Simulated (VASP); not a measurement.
The system is FeI2.

```
I Fe
1.0
     4.04000    0.00000    0.00000
    -2.02000    3.49874    0.00000
     0.00000    0.00000    6.75000
I Fe
2 1
Cartesian
  2.0200 1.1662 5.0625
  0.0000 2.3325 1.6875
  0.0000 0.0000 0.0000
```

* Program: VASP 6.6.1
* Task: relaxation of cell and atoms
* Functional: BLYP
* Dispersion: D4
* Potentials or basis: VASP PAW PBE potentials, release 64 (I, Fe)
* Cutoff: 600 eV
* k mesh: 8 × 8 × 4
* Occupations: fermi-dirac, width 0.05 eV
* Spin: collinear spin, ferromagnetic start
* Starting moments: [0.0, 0.0, 3.0] μB

At the start: pressure -1.7 GPa; volume 31.80 Å³/atom.

Problem. Where does the relaxation end?

Solution. Over 5 steps the energy falls by 10.2 meV/atom and the volume is 30.54 Å³/atom (-4.0 %); space group P-3m1 (No. 164, to 0.05 Å); moment 4.00 μB per cell.

Step by step:
| step | energy change (eV) | largest force (eV/Å) | pressure (GPa) | volume (Å³) |
| --- | --- | --- | --- | --- |
| 1 | 0.0000 | 0.3626 | -1.75 | 95.41 |
| 2 | -0.0293 | 0.0193 | 0.39 | 90.70 |
| 3 | -0.0301 | 0.0354 | 0.07 | 91.30 |
| 4 | -0.0305 | 0.0227 | 0.04 | 91.44 |
| 5 | -0.0307 | 0.0059 | 0.00 | 91.63 |

Final structure:
```xyz
3
Lattice="4.0031 0.0000 0.0000 -2.0015 3.4668 0.0000 0.0000 0.0000 6.6028" Properties=species:S:1:pos:R:3 pbc="T T T"
I     2.0015    1.1556    4.9711
I     0.0000    2.3112    1.6317
Fe   -2.0015    3.4668    0.0000
```

Caveat: the PAW data sets were made with another functional, which shifts forces and pressure a little.

Time and hardware: the BLYP+D4 cell relaxation behind this (3 atoms in its input) took 8.2 min of wall time on one MPI rank of Intel Xeon Platinum 8488C (Sapphire Rapids). Command: `mpirun -np 1 vasp_std > vasp.out`. The host was shared, so the time is rough.
